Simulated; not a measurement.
## Telling polymorphs of LiBH4 apart by ²H

The numbers come from a DFT calculation (PBE, plane waves and PAW, scalar-relativistic, 420 eV cutoff). Q(²H) = 2.858 mb, I = 1. The cells come from the COD and the Materials Project (computed, not necessarily observed phases), with the atoms as given or relaxed (PBE, cell held). Spin–orbit coupling is left out.

(1) Rank the structures by their largest ²H |C_Q|, smallest first.
A. Pnma, 24 atoms in the cell run; H sites: (1) 1 B at 1.22 Å; also 2 Li at 2.00–2.04 Å. (2) 1 B at 1.22 Å; also 1 Li at 1.94 Å. (3) 1 B at 1.22 Å.
B. P6_3mc, 12 atoms in the cell run; H sites: (1) 1 B at 1.22 Å; also 1 Li at 1.85 Å. (2) 1 B at 1.23 Å.

Answers

(1) A (0.124 MHz), B (0.154 MHz).

Run times: of two timed runs behind this (inputs of 12 to 24 atoms), the shorter needed 20 s of wall time and the longer 24 s, on one thread of Arm Neoverse V2. The hosts were shared, and the program was a development build.
